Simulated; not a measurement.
**Band table of SnAs**

```xyz
2
Lattice="0.0000 2.8769 2.8769 2.8769 0.0000 2.8769 2.8769 2.8769 0.0000" Properties=species:S:1:pos:R:3 pbc="T T T"
Sn    2.8769    2.8769    2.8769
As    0.0000    0.0000    0.0000
```

Atoms are numbered in the order listed.

The cell is the one relaxed in the Materials Project (mp-2182), not relaxed further here; entries there can be hypothetical.

No spin–orbit coupling, which matters for the heavy atoms here.

All numbers below come from DFT, PBE, all-electron LAPW, scalar-relativistic.

Settings: a Γ-centred 11×11×11 k mesh, Fermi–Dirac smearing of 0.03 eV, basis error target 1 meV/atom, no spin polarisation.

Path points, in fractions of the reciprocal vectors: Γ (0.000, 0.000, 0.000), X (0.500, 0.000, 0.500), U (0.625, 0.250, 0.625), K (0.375, 0.375, 0.750), L (0.500, 0.500, 0.500), W (0.500, 0.250, 0.750). Levels in eV from the Fermi level; bands 14 to 25, counted from the lowest band of the run. The gap is zero.

```
# k(1/Å) point b14 b15 b16 b17 b18 b19 b20 b21 b22 b23 b24 b25
0.000 Γ -21.62 -21.62 -21.61 -21.61 -21.61 -13.10 -2.81 -1.12 -1.12 -1.12 5.38 5.38
0.137 - -21.62 -21.62 -21.61 -21.61 -21.61 -13.04 -3.30 -1.24 -1.24 -0.49 4.41 5.29
0.273 - -21.63 -21.62 -21.61 -21.61 -21.61 -12.86 -4.07 -1.55 -1.55 0.61 2.79 4.94
0.410 - -21.63 -21.62 -21.62 -21.60 -21.60 -12.56 -4.77 -1.96 -1.96 0.50 2.54 4.30
0.546 - -21.64 -21.62 -21.61 -21.60 -21.60 -12.15 -5.33 -2.38 -2.38 -1.06 3.75 3.96
0.683 - -21.65 -21.62 -21.61 -21.59 -21.59 -11.66 -5.73 -2.75 -2.75 -2.59 3.31 5.55
0.819 - -21.66 -21.62 -21.61 -21.59 -21.59 -11.15 -5.97 -3.92 -3.04 -3.04 3.00 6.84
0.956 - -21.66 -21.62 -21.61 -21.58 -21.58 -10.72 -5.98 -4.97 -3.22 -3.22 2.81 7.22
1.092 X -21.67 -21.62 -21.61 -21.58 -21.58 -10.55 -5.75 -5.58 -3.28 -3.28 2.75 7.38
1.140 - -21.67 -21.62 -21.61 -21.58 -21.58 -10.55 -5.74 -5.63 -3.27 -3.24 2.78 7.31
1.189 - -21.67 -21.62 -21.61 -21.58 -21.58 -10.54 -5.77 -5.72 -3.24 -3.11 2.89 7.12
1.237 - -21.66 -21.62 -21.61 -21.58 -21.58 -10.52 -5.98 -5.68 -3.19 -2.94 3.05 6.84
1.285 - -21.66 -21.62 -21.61 -21.58 -21.58 -10.50 -6.22 -5.62 -3.12 -2.73 3.28 6.50
1.333 - -21.66 -21.62 -21.61 -21.59 -21.58 -10.49 -6.47 -5.55 -3.04 -2.51 3.56 6.12
1.382 - -21.66 -21.62 -21.61 -21.59 -21.58 -10.47 -6.72 -5.46 -2.93 -2.29 3.88 5.73
1.430 - -21.66 -21.62 -21.61 -21.59 -21.59 -10.46 -6.96 -5.36 -2.80 -2.06 4.21 5.33
1.478 U -21.65 -21.62 -21.61 -21.59 -21.59 -10.46 -7.17 -5.24 -2.66 -1.83 4.49 4.93
1.562 - -21.65 -21.62 -21.61 -21.59 -21.59 -10.47 -7.26 -5.13 -2.92 -1.33 4.15 4.91
1.645 - -21.65 -21.62 -21.61 -21.60 -21.59 -10.48 -7.34 -4.93 -3.38 -0.56 3.31 5.22
1.729 - -21.65 -21.62 -21.61 -21.60 -21.58 -10.48 -7.39 -4.65 -3.83 0.24 2.45 5.62
1.812 - -21.65 -21.62 -21.60 -21.60 -21.58 -10.49 -7.40 -4.39 -4.15 0.74 1.92 5.97
1.896 - -21.65 -21.62 -21.61 -21.60 -21.58 -10.48 -7.39 -4.65 -3.83 0.24 2.45 5.62
1.980 - -21.65 -21.62 -21.61 -21.60 -21.59 -10.48 -7.34 -4.93 -3.38 -0.56 3.31 5.22
2.063 - -21.65 -21.62 -21.61 -21.59 -21.59 -10.47 -7.26 -5.13 -2.92 -1.33 4.15 4.91
2.147 K -21.65 -21.62 -21.61 -21.59 -21.59 -10.46 -7.17 -5.24 -2.66 -1.83 4.49 4.93
2.292 - -21.65 -21.62 -21.61 -21.60 -21.59 -10.60 -7.56 -4.80 -2.12 -1.12 3.78 4.31
2.436 - -21.64 -21.63 -21.60 -21.60 -21.59 -10.99 -7.47 -4.24 -1.47 -0.35 2.78 3.50
2.581 - -21.63 -21.63 -21.61 -21.60 -21.60 -11.52 -7.00 -3.60 -0.80 0.51 2.04 2.66
2.726 - -21.63 -21.63 -21.61 -21.60 -21.60 -12.05 -6.27 -2.90 -0.41 1.48 1.86 1.89
2.871 - -21.63 -21.62 -21.61 -21.61 -21.60 -12.49 -5.38 -2.22 -0.54 1.06 2.54 2.56
3.016 - -21.62 -21.62 -21.61 -21.61 -21.61 -12.83 -4.38 -1.64 -0.83 0.24 3.61 3.70
3.160 - -21.62 -21.62 -21.61 -21.61 -21.61 -13.03 -3.38 -1.26 -1.04 -0.60 4.75 4.78
3.305 Γ -21.62 -21.62 -21.61 -21.61 -21.61 -13.10 -2.81 -1.12 -1.12 -1.12 5.38 5.38
3.423 - -21.62 -21.62 -21.61 -21.61 -21.61 -13.06 -3.23 -1.12 -1.12 -0.79 5.04 5.05
3.542 - -21.62 -21.62 -21.61 -21.61 -21.61 -12.92 -4.06 -1.10 -1.10 -0.23 4.38 4.38
3.660 - -21.62 -21.62 -21.61 -21.61 -21.61 -12.69 -4.98 -1.06 -1.06 0.25 3.64 3.64
3.778 - -21.63 -21.63 -21.61 -21.60 -21.60 -12.39 -5.92 -1.00 -1.00 0.55 2.93 2.93
3.896 - -21.63 -21.63 -21.61 -21.60 -21.60 -12.02 -6.81 -0.91 -0.91 0.72 2.31 2.31
4.014 - -21.63 -21.63 -21.61 -21.59 -21.59 -11.61 -7.60 -0.80 -0.80 0.79 1.80 1.80
4.133 - -21.63 -21.63 -21.61 -21.59 -21.59 -11.24 -8.20 -0.70 -0.70 0.83 1.46 1.46
4.251 L -21.63 -21.63 -21.61 -21.59 -21.59 -11.08 -8.44 -0.66 -0.66 0.83 1.34 1.34
4.347 - -21.63 -21.63 -21.61 -21.59 -21.59 -11.05 -8.41 -1.11 -0.83 0.97 1.08 1.63
4.444 - -21.64 -21.63 -21.61 -21.59 -21.59 -10.99 -8.31 -1.88 -1.34 0.66 1.24 2.51
4.540 - -21.64 -21.63 -21.61 -21.60 -21.59 -10.89 -8.15 -2.65 -2.06 0.57 1.38 3.55
4.637 - -21.64 -21.63 -21.60 -21.60 -21.59 -10.76 -7.94 -3.35 -2.82 0.60 1.55 4.60
4.733 - -21.65 -21.62 -21.60 -21.60 -21.59 -10.62 -7.68 -3.94 -3.54 0.67 1.74 5.50
4.830 - -21.65 -21.62 -21.60 -21.60 -21.58 -10.49 -7.40 -4.39 -4.15 0.74 1.92 5.97
4.926 - -21.65 -21.62 -21.60 -21.60 -21.58 -10.39 -7.16 -4.68 -4.60 0.80 2.06 5.98
5.023 W -21.65 -21.62 -21.60 -21.60 -21.58 -10.36 -7.05 -4.78 -4.78 0.82 2.11 5.94
5.091 - -21.65 -21.62 -21.61 -21.60 -21.58 -10.37 -7.01 -4.99 -4.54 0.43 2.53 5.34
5.159 - -21.65 -21.62 -21.61 -21.60 -21.58 -10.39 -6.90 -5.18 -4.30 -0.26 3.30 4.76
5.228 - -21.66 -21.62 -21.61 -21.59 -21.58 -10.42 -6.72 -5.35 -4.06 -0.96 4.15 4.22
5.296 - -21.66 -21.62 -21.61 -21.59 -21.58 -10.46 -6.48 -5.49 -3.82 -1.63 3.74 5.00
5.364 - -21.66 -21.62 -21.61 -21.59 -21.58 -10.50 -6.20 -5.61 -3.61 -2.24 3.33 5.84
5.432 - -21.66 -21.62 -21.61 -21.58 -21.58 -10.52 -5.92 -5.69 -3.44 -2.76 3.02 6.59
5.501 - -21.67 -21.62 -21.61 -21.58 -21.58 -10.54 -5.74 -5.68 -3.32 -3.14 2.82 7.16
5.569 X -21.67 -21.62 -21.61 -21.58 -21.58 -10.55 -5.75 -5.58 -3.28 -3.28 2.75 7.38
```

Run time: the run behind this (2 atoms in its input) took 38 s (wall time) on one thread (processor not recorded). The program was a development build.
